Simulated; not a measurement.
# Ti2C (R-3m): notebook

Aim: see how the results for Ti2C move with the level of theory and the settings. Levels: PBE+D4, PBEsol, PBEsol+U. Tasks: relaxation of cell and atoms.

Program: an electronic-structure code. These are calculated values, not measurements. Logs are shortened: lines on timing, memory, paths and dates and some standing lists are left out, and cuts for length are marked.

## Step 1: Starting point

It takes space group R-3m (No. 166, trigonal). Conventional cell: a = 3.081 Å, b = 3.081 Å, c = 14.441 Å, α = 90.00°, β = 90.00°, γ = 120.00°. Ti (site symmetry 3m) has 3 C at 2.11 Å as nearest neighbours. Around C (site symmetry -3m) lie 6 Ti at 2.11 Å.

The cell comes from a database or a generator and needn't be the stable form of this composition.

## Step 2: Relaxation of cell and atoms, PBE+D4

input.yaml

```yaml
crystal:
  lattice:
    - [1.540698181, 0.8895225095, 4.8137698526]
    - [-1.540698181, 0.8895225095, 4.8137698526]
    - [0.0, -1.7790450191, 4.8137698526]
  atoms:
    - { symbol: Ti, position: [0.75450217, 0.75450217, 0.75450217] }
    - { symbol: Ti, position: [0.24549783, 0.24549783, 0.24549783] }
    - { symbol: C, position: [0.5, 0.5, 0.5] }
hamiltonian:
  xc: pbe
  pseudopotentials: { kind: paw }
  dispersion: d4
kpoints:
  mp_grid: { grid: [10, 10, 10] }
scf:
  occupations: { method: fermi_dirac, width: 0.05 }
output:
  forces: true
  stress: true
  eigenvalues: true
  write_density: true
  write_potential: true
  elf: true
  volumetric_format: npy
relax:
  f_tol: 0.01
  max_steps: 40
  cell: { stress_tol: 0.05 }
```

Potentials or basis: built-in PAW.

On the command line:

```bash
$ dft run input.yaml --threads 2 --pin off --max-ram 5632MiB --backend cpu --events-out ev --progress --plain --runs-dir out
```

The program printed:

```text
Warning: RAYON_NUM_THREADS=2 ignored (pool sized by the plan → 2); use --threads N
basis.fft_grid_basis auto: the FFT boxes are laid along the combinations [[1, -1, 0], [0, 1, 0], [0, -1, 1]] of the cell's own vectors, 3.081, 5.132 and 3.081 Å long. The dense box has 24×36×24 points. Along the cell's own vectors, as sized, it would have 36×36×36, 2.25 times as many. Of the 12 symmetry operations that the crystal satisfies within crystal.symmetry.tolerance (time reversal apart; of a slab, those that keep its plane) the dense box along the cell's own vectors carries 12, and the one as laid loses 8 of those. basis.fft_grid_basis: typed keeps the cell's own vectors: state it where this run's energies or levels are differenced outside the engine with another run's, or held beside a run that keeps those vectors. Those combinations have planes normal to reciprocal vector 3, as the cell's own vectors have. Each planar average written beside output.write_density, output.write_potential has a row for each plane of the box: 24. The volumetric files lie along those combinations, not along the cell's own vectors: a cube or XSF file states them, and fields.json those of NumPy files.
Engine: dft, aarch64-unknown-linux-gnu
Pseudopotentials: kind: paw
Pseudopotential: Ti, paw, valence charge 12, recommended cutoff 420 eV (normal), Ti.paw
Pseudopotential: C, paw, valence charge 4, recommended cutoff 420 eV (normal), C.paw
Functional definition: PBE
  parameter kappa = 0.804
  parameter beta = 0.06672455060314922
  exchange = pbe_x(kappa = kappa, mu = beta*pi^2/3)
  correlation = pbe_c(beta = beta)
Crystal: 3 atoms, lattice volume = 39.583 Å³
Basis set: ecut = 420 eV, 785 PW (Γ), FFT grids on a1−a2, a2, −a2+a3, exchange–correlation on 48×72×48 points (8 copies of the dense FFT grid, shifted against one another)
Bands: 18, of which v1, the nominal top of the filled ones, is band 14 counted from 1 (13 counted from 0)
Symmetry: 12 space group operations
Space group: R-3m (ITA 166), of the structure as read, at distance tolerance 3.4e-5 Å
k-points: 116 of 1000
Non-local potential: Ti, projectors of the file, l = 0: 3, l = 1: 2, l = 2: 3, l = 3: 1
Non-local potential: C, projectors of the file, l = 0: 2, l = 1: 2, l = 2: 1
PAW form: soft (Blöchl's): semilocal exchange-correlation on the pseudo side does not see the compensation charge
PAW one-centre angular grid: Ti, 590 points (default); XC on 64 Gauss nodes
PAW one-centre angular grid: C, 110 points (default); XC on 64 Gauss nodes
Initial density: superposition of atomic densities (neutral atoms: chi_scale 0, normalization atom), corrected by the library's trained network
Initial wavefunctions: pseudopotential atomic-orbital guess
Functional: x = pbe(κ = 0.804, μ = 0.2195149727645171), c = pbe(β = 0.06672455060314922)
SCF iter   1: F=—  HF=-5252.927209 eV  |F-HF|=—  |Δ(HF+E_count)|=         —  Δρ=7.45e-3  dr2=2.95e-2  ethr=1.77e-3  ⟨swp⟩=4.2  Hψ=8129  notcnv=0
preconditioner: auto → Kerker (q_TF=auto, 2.575 Å⁻¹)  [metal: Δε(μ)=0.036 eV  Ē_g=5.396 eV  σ=0.050 eV  W_gap=0.18  n_scr=14 (ndim 8)  ℏωp=20.4 eV  f_vac=0.000  D(μ)=2.02/eV (n_scr^D=22)]
SCF iter   2: F=—  HF=-5252.921958 eV  |F-HF|=—  |Δ(HF+E_count)|=   5.25e-3  Δρ=3.92e-3  dr2=1.05e-2  ethr=1.05e-4  ⟨swp⟩=1.0  Hψ=3018  notcnv=0
SCF iter   3: F=—  HF=-5252.919776 eV  |F-HF|=—  |Δ(HF+E_count)|=   2.18e-3  Δρ=8.43e-4  dr2=6.53e-4  ethr=3.77e-5  ⟨swp⟩=2.1  Hψ=2524  notcnv=0
SCF iter   4: F=—  HF=-5252.919650 eV  |F-HF|=—  |Δ(HF+E_count)|=   1.26e-4  Δρ=2.68e-4  dr2=3.68e-5  ethr=2.33e-6  ⟨swp⟩=2.0  Hψ=2653  notcnv=0
SCF iter   5: F=—  HF=-5252.919651 eV  |F-HF|=—  |Δ(HF+E_count)|=   1.64e-6  Δρ=7.86e-5  dr2=3.11e-6  ethr=1.32e-7  ⟨swp⟩=2.5  Hψ=3259  notcnv=0
SCF iter   6: F=—  HF=-5252.919651 eV  |F-HF|=—  |Δ(HF+E_count)|=   2.50e-7  Δρ=2.09e-5  dr2=1.69e-7  ethr=1.11e-8  ⟨swp⟩=2.0  Hψ=2728  notcnv=0
SCF iter   7: F=-5252.919651 eV  HF=-5252.919651 eV  |F-HF|=4.94e-9  |Δ(HF+E_count)|=   1.69e-8  Δρ=6.39e-6  dr2=1.49e-8  ethr=3.57e-10  ⟨swp⟩=6.6  Hψ=10904  notcnv=0
SCF 1 converged in 7 iterations: F = -5252.919651 eV  dr2 = 1.49e-8
relax step   1: F+E_penalty+E_count = -5252.91965119 eV  Δ(F+E_penalty+E_count) = +0.000e0 eV  max|allowed force component| = 7.862e-3 eV/Å  Δτ_max = 0.0000 Å  P = -2.249 GPa  Ω = 39.583 Å³  (7 SCF iters, dr2 threshold 1.00e-7 eV, accepted)
[... 73 lines left out ...]
SCF converged after 8 iterations
Free energy (F): -5252.924117 eV
Harris-Foulkes:  -5252.924117 eV  (|F-HF|=1.82e-12)
Internal energy: -5252.907401 eV  (E = F + TS)
E sigma→0 (E₀):  -5252.915759 eV
Entropy (-TS):   -0.016716 eV (-5.572 meV/atom)
Fermi energy:    13.556858 eV
--- Per-component energies (eV) ---
  E_band       = -287.069125
  E_kinetic    = 636.085829
  E_local      = -1740.751878  (includes V_loc(G=0)·N_el)
  E_nonlocal   = 40.072255
  E_hartree    = 715.141032
  E_xc         = -245.203665
  E_vxc        = -306.462371  (∫ρ·V_xc dr)
  E_paw        = -2193.018082  (= ΣΔE_a)
  E_vpaw       = -346.295312  (= ΣTr[D̂ρ^β])
  E_aug_tail   = 0.000289  (compensation charges beyond the density's cutoff)
  E_ewald      = -2464.540073
  E_disp       = -0.693107  (pairwise vdW)
  E_smearing   = -0.016716  (= −TS)
  E_closure    = -0.000000  (closes the sum)
  Σ components = -5252.924117   (vs F -5252.924117, Δ=0.00e0)
--- Forces (eV/Å), atoms counted from 1 ---
  atom   1  Ti     0.00000000     0.00000000    -0.00032530
  atom   2  Ti    -0.00000000    -0.00000000     0.00032530
  atom   3  C     -0.00000000    -0.00000000     0.00000000
  max |Σ_I F_I| component: 3.70e-17 eV/Å
--- Stress (GPa, compression-positive) ---
       -0.001410       0.000000       0.000000
        0.000000      -0.001410       0.000000
        0.000000       0.000000      -0.021941
  P = ⅓ Tr σ = -0.0083 GPa (-0.083 kbar)
--- Band table (eV; the first three rows and the last of 116) ---
  k-point 0: bands = ["-43.1373", "-43.0309", "-19.7357", "-19.2002", "-19.2002", "-19.1449", "-19.1211", "-19.1211", "2.1267", "8.6666", "10.9928", "10.9928", "11.5139", "14.0452", "14.0452", "14.5708", "15.5168", "15.5168"]
  k-point 1: bands = ["-43.1304", "-43.0290", "-19.7175", "-19.2346", "-19.2078", "-19.1563", "-19.1519", "-19.1290", "2.2675", "8.8490", "10.4529", "11.0279", "11.9093", "13.8757", "14.1522", "14.6406", "15.1494", "15.5465"]
  k-point 2: bands = ["-43.1115", "-43.0249", "-19.6673", "-19.3222", "-19.2452", "-19.2278", "-19.1772", "-19.1499", "2.6370", "9.3375", "9.8093", "11.0936", "12.0986", "13.4380", "14.4504", "14.4594", "14.9308", "15.7189"]
  k-point 115: bands = ["-43.1056", "-43.0631", "-19.5427", "-19.3486", "-19.1736", "-19.1736", "-19.1481", "-19.1481", "2.4014", "7.8524", "11.1545", "11.1545", "12.7019", "13.6529", "14.4271", "14.4271", "15.3470", "15.3470"]
--- Relaxed structure (5 steps of the walk, 4 accepted, 1 SCFs on fresh bases) ---
  F+E_penalty+E_count = -5252.92411652 eV   max|allowed force component| = 3.253e-4 eV/Å   (the final SCF, on the basis selected at the relaxed cell)
  cell:  # Å, volume = 38.9477 Å³
    - [1.533449615603025, 0.8853375483405804, 4.781362335934104]
    - [-1.533449615603025, 0.8853375483405804, 4.781362335934104]
    - [2.54293581116736e-34, -1.7706750967308245, 4.781362335924908]
  atoms:
    - { symbol: Ti, position: [0.7539119897851272, 0.7539119897851272, 0.7539119897851272] }
    - { symbol: Ti, position: [0.24608801021487278, 0.24608801021487278, 0.24608801021487278] }
    - { symbol: C, position: [0.49999999999999983, 0.49999999999999983, 0.49999999999999994] }
```

rho_z.tsv:

```text
# z_ang	rho[e/angstrom^3]
# format = dft-planar-average/11
# lattice	1.533449616	0.885337548	4.781362336
# lattice	-1.533449616	0.885337548	4.781362336
# lattice	0.000000000	-1.770675097	4.781362336
# sites	3
# site	22	0.000000000	-0.000000000	10.814179178
# site	22	0.000000000	-0.000000000	3.529907830
# site	6	0.000000000	-0.000000000	7.172043504
0.000000	4.100007e-1
0.212446	4.476025e-1
0.424891	5.461074e-1
0.637337	6.712904e-1
0.849783	7.877518e-1
1.062229	8.725082e-1
[... 16 lines left out ...]
4.673806	5.461074e-1
4.886252	4.476025e-1
```

Wall time 16 s (2 threads of Arm Neoverse V2, shared host); peak memory 0.38 GiB.

Results:

```
Free energy                            : -5252.9241 eV
Relaxed volume                         : 12.98 Å³/atom
Relaxed cell                           : a = 5.099 Å, b = 5.099 Å, c = 5.099 Å, α = 35.01°, β = 35.01°, γ = 35.01°
Space group after relaxing (to 0.05 Å) : R-3m (No. 166)
Energy gained by relaxing              : 1.5 meV/atom
Ionic steps                            : 5
Pressure after relaxing                : 0.0 GPa
Band gap on the k mesh                 : none (metal or under the smearing width)
```

The path:
```tsv
step	energy change (eV)	largest force (eV/Å)	volume (Å³)
1	0.0000	0.0079	39.58
2	-0.0048	0.0449	39.02
3	-0.0049	0.0322	38.94
4	-0.0050	0.0003	38.95
5	-0.0045	0.0003	38.95
```

Final structure:
```cif
data_structure
_symmetry_space_group_name_H-M 'P 1'
_symmetry_Int_Tables_number 1
_cell_length_a 5.0987
_cell_length_b 5.0987
_cell_length_c 5.0987
_cell_angle_alpha 35.006
_cell_angle_beta 35.006
_cell_angle_gamma 35.006
_cell_volume 38.95
loop_
_atom_site_label
_atom_site_type_symbol
_atom_site_fract_x
_atom_site_fract_y
_atom_site_fract_z
_atom_site_occupancy
Ti1 Ti 0.75391 0.75391 0.75391 1
Ti2 Ti 0.24609 0.24609 0.24609 1
C1 C 0.50000 0.50000 0.50000 1
```

Levels at points of the mesh, in eV from the Fermi level:
```tsv
k point	band 12	band 13	band 14	band 15	band 16	band 17
(0.00, 0.00, 0.00)	-2.56	-2.04	0.49	0.49	1.01	1.96
(0.00, 0.00, -0.50)	-2.46	-1.29	-1.01	0.14	1.82	2.68
(0.00, -0.50, -0.50)	-2.63	-1.69	-0.92	0.90	2.51	2.90
(-0.50, -0.50, -0.50)	-2.40	-0.85	0.10	0.87	0.87	1.79
```

Caveat: the plane-wave basis is chosen anew once the cell has moved, so the energies of steps on either side of that aren't comparable; pairwise dispersion overbinds metals, which lowers pressure and volume.

[end of part 1 of 3]
